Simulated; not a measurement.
**Yb: the effect of functional**

Yb:

```
CELL_PARAMETERS angstrom
0.00000 2.74310 2.74310
2.74310 0.00000 2.74310
2.74310 2.74310 0.00000
ATOMIC_POSITIONS crystal
Yb 0.00000 0.00000 0.00000
```

Alike in all runs:

| Quantity | Value |
| --- | --- |
| Program | unnamed code |
| Task | band structure |
| Potentials or basis | all-electron LAPW, scalar-relativistic |
| Cutoff | 171 eV (chosen from the basis error) |
| Basis error allowed | 0.001 eV/atom |
| k mesh | 8 × 8 × 8 |
| Occupations | fermi-dirac, width 0.05 eV |
| Spin | collinear spin, ferromagnetic start |
| Starting moments | [1.0] μB |

| functional | pressure (GPa) |
| --- | --- |
| PBEsol | -3.3 |
| LDA | -4.4 |
| r2SCAN | ? |

Problem. What does the run with functional r2SCAN give?

Solution. Pressure -2.4 GPa.

Caveats: an open f shell can end in a state above the lowest; the starting moments weren't kept.

Runs at the PBE level aren't shown here.

Wall times: PBEsol band structure, 4.5 s; LDA band structure, 4.5 s; r2SCAN band structure, 16 s. They ran on 2 threads of AMD EPYC 9R45 (Zen 5). This isn't a like-for-like benchmark. The hosts were shared with other jobs. The program was a development build.
